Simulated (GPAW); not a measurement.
# GaAs (F-43m) in GPAW: further runs

The runs below take GaAs through relaxation of cell and atoms, single point, with BLYP+D4, PBE.

Everything below comes from runs of GPAW 26.7.0. Logs are shortened: lines on timing, memory, paths and dates and some standing lists are left out, and cuts for length are marked. The log counts tension as positive stress, the text compression.

**What was measured.**

From “Evidence of valence band perturbations in GaAsN/GaAs(001): A combined variable-angle spectroscopic ellipsometry and modulated photoreflectance investigation”, 2008, arxiv:0805.2212, for a bulk crystal of GaAs at 300 K: band gap 1.412 ± 0.01 eV (direct); band gap 1.418 ± 0.005 eV (direct).

How close the calculation comes is told below.

### 1 Starting point

The structure is cubic, space group F-43m (No. 216). Conventional cell: a = 5.654 Å, b = 5.654 Å, c = 5.654 Å, α = 90.00°, β = 90.00°, γ = 90.00°. Around As (site symmetry -43m) lie 4 Ga at 2.45 Å. Ga (site symmetry -43m) has 4 As at 2.45 Å as nearest neighbours.

### 2 Relaxation of cell and atoms, BLYP+D4, target pressure 10 GPa, at which the enthalpy is minimised

The input, run.py:

```python
from ase.calculators.mixing import SumCalculator
from ase.filters import FrechetCellFilter
from ase.io import read, write
from ase.optimize import LBFGS
from ase.units import GPa
from dftd4.ase import DFTD4
from gpaw import GPAW, PW, setup_paths

setup_paths.insert(0, '.')

atoms = read('POSCAR')

calc = GPAW(mode=PW(600),
            xc='BLYP',
            kpts={'size': (8, 8, 8), 'gamma': True},
            occupations={'name': 'fermi-dirac', 'width': 0.05},
            nbands=11,
            convergence={'density': 1e-05, 'forces': 0.0001},
            eigensolver='davidson',
            maxiter=150,
            txt='gpaw.txt')
atoms.calc = SumCalculator([calc, DFTD4(method='blyp')])
opt = LBFGS(FrechetCellFilter(atoms, scalar_pressure=10 * GPa), trajectory='relax.traj', logfile='-')
done = opt.run(fmax=0.02, steps=100)
calc.write('gs.gpw')
write('result.traj', atoms)
print('Converged:', done)
print('Cell:', atoms.cell.cellpar().round(4))
print('Volume:', round(atoms.get_volume(), 4))
print(atoms.get_scaled_positions().round(5))
```

The input, POSCAR:

```
GaAs
1.0
    0.0000000000      2.8268500000      2.8268500000
    2.8268500000      0.0000000000      2.8268500000
    2.8268500000      2.8268500000      0.0000000000
As Ga
1 1
Direct
    0.7500000000      0.7500000000      0.7500000000
    0.0000000000      0.0000000000      0.0000000000
```

Potentials or basis: PAW data sets generated in the run's folder for this functional, pw.

Command:

```
> gpaw-setup -f BLYP As Ga
> OMP_NUM_THREADS=1 python run.py
```

gpaw.txt:

```text
__  _  _
 | _ |_)|_||  |
 |__||  | ||/\| - 26.7.0

Input parameters:
  mode=PW(ecut=600.0),
  convergence={'density': 1e-05, 'forces': 0.0001},
  eigensolver=Davidson(niter=2),
  kpts=MonkhorstPack(size=(8, 8, 8), gamma=True),
  maxiter=150,
  nbands=11,
  occupations=Occupations(name='fermi-dirac', width=0.05),
  xc=XC(name='BLYP')

Diagonalizing LCAO Hamiltonian
Converting LCAO to pw mode

                    As

       Ga

Atoms  # Å, Bohr magnetons
|   | symbol |        x |        y |        z |    initial magnetic moments |
|---|--------|----------|----------|----------|-----------------------------|
| 0 |     As | 4.240275 | 4.240275 | 4.240275 | ( 0.0000,  0.0000,  0.0000) |
| 1 |     Ga | 0.000000 | 0.000000 | 0.000000 | ( 0.0000,  0.0000,  0.0000) |

Unit cell  # Å
| periodic |        x |        y |        z |  lengths |    angles |
|----------|----------|----------|----------|----------|-----------|
|      yes | 0.000000 | 2.826850 | 2.826850 | 3.997770 | 60.000000 |
|      yes | 2.826850 | 0.000000 | 2.826850 | 3.997770 | 60.000000 |
|      yes | 2.826850 | 2.826850 | 0.000000 | 3.997770 | 60.000000 |

Number of symmetries: 24
Symmetry operations  # r_c * U_cc + t_c -> r_c
|    | kind |            matrix            |
|----|------|------------------------------|
|  0 |  E   |  1, 0, 0,  0, 1, 0,  0, 0, 1 |
|  1 |  σ   |  1, 0, 0,  0, 0, 1,  0, 1, 0 |
|  2 |  σ   |  1, 0,-1,  0, 1,-1,  0, 0,-1 |
|  3 |  C3  |  1, 0,-1,  0, 0,-1,  0, 1,-1 |
|  4 |  C3  |  1,-1, 0,  0,-1, 1,  0,-1, 0 |
|  5 |  σ   |  1,-1, 0,  0,-1, 0,  0,-1, 1 |
|  6 |  σ   |  0, 1, 0,  1, 0, 0,  0, 0, 1 |
|  7 |  C3  |  0, 1, 0,  0, 0, 1,  1, 0, 0 |
|  8 |  C2  |  0, 1,-1,  1, 0,-1,  0, 0,-1 |
|  9 |  S4  |  0, 1,-1,  0, 0,-1,  1, 0,-1 |
| 10 |  C3  |  0, 0, 1,  1, 0, 0,  0, 1, 0 |
| 11 |  σ   |  0, 0, 1,  0, 1, 0,  1, 0, 0 |
| 12 |  S4  |  0, 0,-1,  1, 0,-1,  0, 1,-1 |
| 13 |  C3  |  0, 0,-1,  0, 1,-1,  1, 0,-1 |
| 14 |  S4  |  0,-1, 1,  1,-1, 0,  0,-1, 0 |
| 15 |  C2  |  0,-1, 1,  0,-1, 0,  1,-1, 0 |
| 16 |  C3  |  0,-1, 0,  1,-1, 0,  0,-1, 1 |
| 17 |  S4  |  0,-1, 0,  0,-1, 1,  1,-1, 0 |
| 18 |  S4  | -1, 1, 0, -1, 0, 1, -1, 0, 0 |
| 19 |  C3  | -1, 1, 0, -1, 0, 0, -1, 0, 1 |
| 20 |  C3  | -1, 0, 1, -1, 1, 0, -1, 0, 0 |
| 21 |  S4  | -1, 0, 1, -1, 0, 0, -1, 1, 0 |
[... 127 lines left out ...]
convergence criteria:
- Maximum integral of absolute [dens]ity change: 1e-05 electrons / valence electron
- Maximum change in the atomic [forces] across last 2 cycles: 0.0001 eV/Ang OR
Maximum error relative to the maximum force is below inf
- Maximum [total energy] change in last 3 cyles: 0.0005 eV / valence electron
- Maximum integral of absolute [eigenst]ate change: 4e-08 eV^2 / valence electron
maximum number of iterations: 150

SCF iterations
|iter     | |      energy | eigst |  dens |force |
|---------|-|-------------|-------|-------|------|
|iter:   1| |   -6.986131 | -0.53 |       |      |
|iter:   2| |   -6.961664 | -2.74 | -0.86 |      |
|iter:   3| |   -6.847762 | -2.07 | -0.89 |      |
|iter:   4| |   -6.848015 | -3.85 | -1.52 |      |
|iter:   5| |   -6.848146c| -4.70 | -1.96 |      |
|iter:   6| |   -6.848138c| -5.57 | -2.78 |      |
|iter:   7| |   -6.848139c| -7.22 | -3.64 |      |
|iter:   8| |   -6.848139c| -8.45c| -4.02 |      |
|iter:   9| |   -6.848139c| -9.73c| -5.11c|      |
|iter:  10| |   -6.848139c|-10.77c| -5.75c|-15.88c|

Converged in 10 steps
Energy contributions relative to reference atoms: (reference = -114409.509573)

Energy contributions:
  Kinetic:          33.495316
  Coulomb:         -29.709198
  Zero:              0.032621
  External:          0.000000
  Xc:              -10.666852
  Entropy:          -0.000051
  Spinorbit:         0.000000
  ----------------------------
  Free energy:      -6.848164
  Extrapolated:     -6.848139
[... 24 lines left out ...]
Stress tensor  # eV/Ang^3
|         x |         y |         z |
|-----------|-----------|-----------|
| -0.048139 | -0.000000 | -0.000000 |
| -0.000000 | -0.048139 | -0.000000 |
| -0.000000 | -0.000000 | -0.048139 |

Forces  # eV/Ang
|        x |       y |       z |
|----------|---------|---------|
|  0.00000 | 0.00000 | 0.00000 |  # As   0
| -0.00000 | 0.00000 | 0.00000 |  # Ga   1

Diagonalizing LCAO Hamiltonian
Converting LCAO to pw mode

                    As

       Ga

Atoms  # Å, Bohr magnetons
|   | symbol |         x |         y |         z |    initial magnetic moments |
|---|--------|-----------|-----------|-----------|-----------------------------|
| 0 |     As |  4.204833 |  4.204833 |  4.204833 | ( 0.0000,  0.0000,  0.0000) |
| 1 |     Ga | -0.000000 | -0.000000 | -0.000000 | ( 0.0000,  0.0000,  0.0000) |
[... 143 lines left out ...]
convergence criteria:
- Maximum integral of absolute [dens]ity change: 1e-05 electrons / valence electron
- Maximum change in the atomic [forces] across last 2 cycles: 0.0001 eV/Ang OR
Maximum error relative to the maximum force is below inf
- Maximum [total energy] change in last 3 cyles: 0.0005 eV / valence electron
- Maximum integral of absolute [eigenst]ate change: 4e-08 eV^2 / valence electron
maximum number of iterations: 150

SCF iterations
|iter     | |      energy | eigst |  dens |force |
|---------|-|-------------|-------|-------|------|
|iter:   1| |   -6.930607 | -0.53 |       |      |
|iter:   2| |   -6.905498 | -2.74 | -0.86 |      |
|iter:   3| |   -6.785794 | -2.05 | -0.89 |      |
|iter:   4| |   -6.785981 | -3.80 | -1.52 |      |
|iter:   5| |   -6.786147c| -4.68 | -1.95 |      |
|iter:   6| |   -6.786139c| -5.55 | -2.76 |      |
|iter:   7| |   -6.786139c| -7.26 | -3.65 |      |
|iter:   8| |   -6.786140c| -8.49c| -4.04 |      |
|iter:   9| |   -6.786140c| -9.86c| -5.13c|      |
|iter:  10| |   -6.786140c|-10.95c| -5.78c|-6.15c|

Converged in 10 steps
Energy contributions relative to reference atoms: (reference = -114409.509573)

Energy contributions:
  Kinetic:          37.033524
  Coulomb:         -32.685581
  Zero:              0.034640
  External:          0.000000
  Xc:              -11.168718
  Entropy:          -0.000009
  Spinorbit:         0.000000
  ----------------------------
  Free energy:      -6.786144
  Extrapolated:     -6.786140
[... 31 lines left out ...]
Forces  # eV/Ang
|        x |        y |        z |
|----------|----------|----------|
| -0.00000 | -0.00000 | -0.00000 |  # As   0
| -0.00000 | -0.00000 | -0.00000 |  # Ga   1

Interpolating wave functions to new cell

                    As

       Ga

Atoms  # Å, Bohr magnetons
|   | symbol |         x |         y |         z |    initial magnetic moments |
|---|--------|-----------|-----------|-----------|-----------------------------|
| 0 |     As |  4.107388 |  4.107388 |  4.107388 | ( 0.0000,  0.0000,  0.0000) |
| 1 |     Ga | -0.000000 | -0.000000 | -0.000000 | ( 0.0000,  0.0000,  0.0000) |
[... 143 lines left out ...]
convergence criteria:
- Maximum integral of absolute [dens]ity change: 1e-05 electrons / valence electron
- Maximum change in the atomic [forces] across last 2 cycles: 0.0001 eV/Ang OR
Maximum error relative to the maximum force is below inf
- Maximum [total energy] change in last 3 cyles: 0.0005 eV / valence electron
- Maximum integral of absolute [eigenst]ate change: 4e-08 eV^2 / valence electron
maximum number of iterations: 150

SCF iterations
|iter     | |      energy | eigst |  dens |force |
|---------|-|-------------|-------|-------|------|
|iter:   1| |   -6.643711 |       |       |      |
|iter:   2| |   -6.629480 | -3.36 | -1.22 |      |
|iter:   3| |   -6.534070 | -2.47 | -1.25 |      |
|iter:   4| |   -6.530294 | -3.64 | -2.01 |      |
|iter:   5| |   -6.529823 | -4.30 | -2.42 |      |
|iter:   6| |   -6.529809c| -5.10 | -2.91 |      |
|iter:   7| |   -6.529809c| -6.39 | -4.10 |      |
|iter:   8| |   -6.529809c| -7.48c| -4.46 |      |
|iter:   9| |   -6.529809c| -8.61c| -5.20c|      |
|iter:  10| |   -6.529809c| -9.62c| -5.87c|-6.58c|

Converged in 10 steps
Energy contributions relative to reference atoms: (reference = -114409.509573)

Energy contributions:
  Kinetic:          48.008570
  Coulomb:         -41.916132
  Zero:              0.041217
  External:          0.000000
  Xc:              -12.663464
  Entropy:          -0.000000
  Spinorbit:         0.000000
  ----------------------------
  Free energy:      -6.529809
  Extrapolated:     -6.529809
[... 31 lines left out ...]
Forces  # eV/Ang
|        x |        y |        z |
|----------|----------|----------|
|  0.00000 |  0.00000 |  0.00000 |  # As   0
| -0.00000 | -0.00000 | -0.00000 |  # Ga   1

Interpolating wave functions to new cell

                    As

       Ga

Atoms  # Å, Bohr magnetons
|   | symbol |         x |         y |         z |    initial magnetic moments |
|---|--------|-----------|-----------|-----------|-----------------------------|
| 0 |     As |  4.117430 |  4.117430 |  4.117430 | ( 0.0000,  0.0000,  0.0000) |
| 1 |     Ga | -0.000000 | -0.000000 | -0.000000 | ( 0.0000,  0.0000,  0.0000) |
[... 143 lines left out ...]
convergence criteria:
- Maximum integral of absolute [dens]ity change: 1e-05 electrons / valence electron
- Maximum change in the atomic [forces] across last 2 cycles: 0.0001 eV/Ang OR
Maximum error relative to the maximum force is below inf
- Maximum [total energy] change in last 3 cyles: 0.0005 eV / valence electron
- Maximum integral of absolute [eigenst]ate change: 4e-08 eV^2 / valence electron
maximum number of iterations: 150

SCF iterations
|iter     | |      energy | eigst |  dens |force |
|---------|-|-------------|-------|-------|------|
|iter:   1| |   -6.563856 |       |       |      |
|iter:   2| |   -6.563704 | -5.27 | -2.21 |      |
|iter:   3| |   -6.562687c| -4.43 | -2.23 |      |
|iter:   4| |   -6.562645c| -5.58 | -2.99 |      |
|iter:   5| |   -6.562640c| -6.24 | -3.41 |      |
|iter:   6| |   -6.562640c| -7.02 | -3.88 |      |
|iter:   7| |   -6.562640c| -8.31c| -5.07c|      |
|iter:   8| |   -6.562640c| -9.40c| -5.43c|-6.17c|

Converged in 8 steps
Energy contributions relative to reference atoms: (reference = -114409.509573)

Energy contributions:
  Kinetic:          46.788877
  Coulomb:         -40.890698
  Zero:              0.040518
  External:          0.000000
  Xc:              -12.501337
  Entropy:          -0.000000
  Spinorbit:         0.000000
  ----------------------------
  Free energy:      -6.562640
  Extrapolated:     -6.562640
[... 31 lines left out ...]
Forces  # eV/Ang
|        x |        y |        z |
|----------|----------|----------|
|  0.00000 |  0.00000 |  0.00000 |  # As   0
| -0.00000 | -0.00000 | -0.00000 |  # Ga   1

# Writing to gs.gpw (mode='')
```

Run time: 67 s. Hardware: 1 thread of Arm Neoverse V1, shared host; peak memory 0.2 GiB.

Results:

| Item | Value |
| --- | --- |
| Free energy | -8.3121 eV |
| Relaxed volume | 20.68 Å³/atom |
| Relaxed cell | a = 3.882 Å, b = 3.882 Å, c = 3.882 Å, α = 60.00°, β = 60.00°, γ = 60.00° |
| Space group after relaxing (to 0.05 Å) | F-43m (No. 216) |
| Energy change on relaxing (the enthalpy is what falls) | +65.3 meV/atom |
| Ionic steps | 4 |
| Pressure after relaxing | 9.9 GPa |
| Band gap on the k mesh | 1.15 eV, direct |
| Dispersion energy per atom | -0.875 eV |

Step by step:
| step | energy change (eV) | largest force (eV/Å) | pressure (GPa) | volume (Å³) |
| --- | --- | --- | --- | --- |
| 1 | 0.0000 | 0.0000 | 1.67 | 45.18 |
| 2 | 0.0187 | 0.0000 | 3.71 | 44.06 |
| 3 | 0.1500 | 0.0000 | 10.79 | 41.06 |
| 4 | 0.1305 | 0.0000 | 9.94 | 41.37 |

Final structure:
```yaml
crystal:
  lattice:
    - [0.00000, 2.74495, 2.74495]
    - [2.74495, 0.00000, 2.74495]
    - [2.74495, 2.74495, 0.00000]
  atoms:
    - { symbol: As, position: [0.75000, 0.75000, 0.75000] }
    - { symbol: Ga, position: [0.00000, 0.00000, 0.00000] }
```

Levels at points of the mesh, in eV from the valence-band top:
| k point | band 1 | band 2 | band 3 | band 4 | band 5 | band 6 | band 7 |
| --- | --- | --- | --- | --- | --- | --- | --- |
| (0.00, 0.00, 0.00) | -13.38 | 0.00 | 0.00 | 0.00 | 1.15 | 3.84 | 3.84 |
| (0.50, 0.00, 0.00) | -11.54 | -7.08 | -1.27 | -1.27 | 1.30 | 4.79 | 4.79 |
| (0.50, 0.50, 0.00) | -10.71 | -7.23 | -2.95 | -2.95 | 1.49 | 1.73 | 10.88 |
| (0.50, 0.50, 0.50) | -11.54 | -7.08 | -1.27 | -1.27 | 1.30 | 4.79 | 4.79 |

Caveat: the real-space grid changes only in steps as the cell moves.

### 3 Single point, PBE

The input, run.py:

```python
from ase.dft.bandgap import bandgap
from ase.io import read, write
from ase.units import GPa
from gpaw import GPAW, PW

atoms = read('POSCAR')

calc = GPAW(mode=PW(600),
            xc='PBE',
            kpts={'size': (8, 8, 8), 'gamma': True},
            occupations={'name': 'methfessel-paxton', 'order': 0, 'width': 0.028999999999999998},
            nbands=11,
            convergence={'density': 1e-05, 'energy': 1e-05},
            maxiter=150,
            txt='gpaw.txt')
atoms.calc = calc
energy = atoms.get_potential_energy()
forces = atoms.get_forces()
stress = atoms.get_stress()
calc.write('gs.gpw')
write('result.traj', atoms)
print(f'Energy: {energy:.6f} eV')
print('Forces (eV/A):')
print(forces.round(4))
print('Stress (GPa):', (stress / GPa).round(3))
print('Fermi level:', round(calc.get_fermi_level(), 4), 'eV')
print(f'Gap: {bandgap(calc)[0]:.4f} eV, direct: {bandgap(calc, direct=True)[0]:.4f} eV')
```

POSCAR is that of step 2.

Potentials or basis: GPAW PAW data sets (gpaw-data 1.2.1), pw.

Command:

```
> OMP_NUM_THREADS=1 python run.py
```

Wall time 10 s (1 thread of Arm Neoverse V1, shared host); peak memory 0.15 GiB.

Results (log left out):

* Free energy: -8.2293 eV
* Pressure: 4.3 GPa
* Band gap on the k mesh: 0.59 eV, direct

Levels at points of the mesh, in eV from the valence-band top:
```csv
k point,band 1,band 2,band 3,band 4,band 5,band 6,band 7
"(0.00, 0.00, 0.00)",-12.70,0.00,0.00,0.00,0.59,3.77,3.77
"(0.50, 0.50, 0.00)",-10.34,-6.79,-2.66,-2.66,1.48,1.68,10.22
"(0.50, 0.50, 0.50)",-11.06,-6.61,-1.13,-1.13,1.05,4.67,4.67
```

### 4 Single point, PBE

run.py: that of step 3 with these lines changed.

```diff
@@ -5,3 +5,3 @@
 
-atoms = read('POSCAR')
+atoms = read('GaAs.xyz')
 
@@ -10,3 +10,3 @@
             kpts={'size': (8, 8, 8), 'gamma': True},
-            occupations={'name': 'methfessel-paxton', 'order': 0, 'width': 0.028999999999999998},
+            occupations={'name': 'methfessel-paxton', 'order': 0, 'width': 0.03},
             nbands=11,
```

The input, GaAs.xyz:

```xyz
2
Lattice="0.0000000000 2.8268500000 2.8268500000 2.8268500000 0.0000000000 2.8268500000 2.8268500000 2.8268500000 0.0000000000" Properties=species:S:1:pos:R:3 pbc="T T T"
As     4.2402750000      4.2402750000      4.2402750000
Ga     0.0000000000      0.0000000000      0.0000000000
```

Command:

```
> OMP_NUM_THREADS=1 python run.py
```

It took 10 s on 1 thread of Arm Neoverse V1, shared host; peak memory 0.15 GiB.

The run converged. Its results:

```yaml
Free_energy: -8.2293 eV
Pressure: 4.3 GPa
Band_gap_on_the_k_mesh: 0.59 eV, direct
```

Levels at points of the mesh, in eV from the valence-band top:
```tsv
k point	band 1	band 2	band 3	band 4	band 5	band 6	band 7
(0.00, 0.00, 0.00)	-12.70	0.00	0.00	0.00	0.59	3.77	3.77
(0.50, 0.50, 0.00)	-10.34	-6.79	-2.66	-2.66	1.48	1.68	10.22
(0.50, 0.50, 0.50)	-11.06	-6.61	-1.13	-1.13	1.05	4.67	4.67
```

### 5 Single point, PBE

run.py: that of step 4 with these lines changed.

```diff
@@ -5,3 +5,3 @@
 
-atoms = read('GaAs.xyz')
+atoms = read('POSCAR')
 
@@ -10,3 +10,3 @@
             kpts={'size': (8, 8, 8), 'gamma': True},
-            occupations={'name': 'methfessel-paxton', 'order': 0, 'width': 0.03},
+            occupations={'name': 'methfessel-paxton', 'order': 0, 'width': 0.05},
             nbands=11,
```

POSCAR is that of step 3.

Command:

```
> OMP_NUM_THREADS=1 python run.py
```

It took 10 s on 1 thread of Arm Neoverse V1, shared host; peak memory 0.15 GiB.

It converged, with:

```
Free energy            : -8.2293 eV
Pressure               : 4.3 GPa
Band gap on the k mesh : 0.59 eV, direct
```

Levels at points of the mesh, in eV from the valence-band top:
```tsv
k point	band 1	band 2	band 3	band 4	band 5	band 6	band 7
(0.00, 0.00, 0.00)	-12.70	0.00	0.00	0.00	0.59	3.77	3.77
(0.50, 0.50, 0.00)	-10.34	-6.79	-2.66	-2.66	1.48	1.68	10.22
(0.50, 0.50, 0.50)	-11.06	-6.61	-1.13	-1.13	1.05	4.67	4.67
```

### 6 Overview

```tsv
task	level	potentials or basis	cell	smearing	eigensolver	optimizer	fmax	max steps	target pressure	gap on the mesh (eV)	pressure (GPa)
relaxation of cell and atoms	BLYP+D4	PAW data sets generated in the run's folder for this functional, pw	relaxed to 10 GPa	fermi-dirac 0.05 eV	davidson	LBFGS	0.02 eV/Å	100	10 GPa	1.15	9.9
single point	PBE	GPAW PAW data sets (gpaw-data 1.2.1), pw	as given	gaussian 0.029 eV	-	-	-	-	-	0.59	4.3
single point	PBE	GPAW PAW data sets (gpaw-data 1.2.1), pw	as given	gaussian 0.03 eV	-	-	-	-	-	0.59	4.3
single point	PBE	GPAW PAW data sets (gpaw-data 1.2.1), pw	as given	gaussian 0.05 eV	-	-	-	-	-	0.59	4.3
```

Alike in all rows: no spin polarisation; k mesh 8 × 8 × 8; cutoff (eV) 600.

Caveats: the real-space grid changes only in steps as the cell moves (some runs).

Total energies depend on the potentials used, so only differences within one code and one set of settings carry meaning.

### 7 Against experiment

Step 3. Against the measured gap of GaAs, 1.412 eV (direct; 300 K; “Evidence of valence band perturbations in GaAsN/GaAs(001): A combined variable-angle spectroscopic ellipsometry and modulated photoreflectance investigation”, 2008, arxiv:0805.2212), the calculated 0.59 eV is off by -0.83 eV. 3 values of this kind are on record (1.412 to 1.51 eV); this one was drawn at random among those near their median, those with a stated uncertainty first. Spin-orbit coupling on As, Ga is left out. The value is that of PBE on a finite k mesh, which can miss the band edges, without temperature or zero-point motion. Semilocal functionals fall short of measured gaps as a rule.

Step 4. Measured gap of GaAs: 1.412 eV (direct; 300 K; “Evidence of valence band perturbations in GaAsN/GaAs(001): A combined variable-angle spectroscopic ellipsometry and modulated photoreflectance investigation”, 2008, arxiv:0805.2212). This calculation gives 0.59 eV (-0.83 eV). 3 values of this kind are on record (1.412 to 1.51 eV); this one was drawn at random among those near their median, those with a stated uncertainty first. Spin-orbit coupling on As, Ga is left out. The value is that of PBE on a finite k mesh, which can miss the band edges, without temperature or zero-point motion. Semilocal functionals fall short of measured gaps as a rule.

Step 5. Against the measured gap of GaAs, 1.418 eV (direct; 300 K; “Evidence of valence band perturbations in GaAsN/GaAs(001): A combined variable-angle spectroscopic ellipsometry and modulated photoreflectance investigation”, 2008, arxiv:0805.2212), the calculated 0.59 eV is off by -0.83 eV. 3 values of this kind are on record (1.412 to 1.51 eV); this one was drawn at random among those near their median, those with a stated uncertainty first. Spin-orbit coupling on As, Ga is left out. The value is that of PBE on a finite k mesh, which can miss the band edges, without temperature or zero-point motion. Semilocal functionals fall short of measured gaps as a rule.
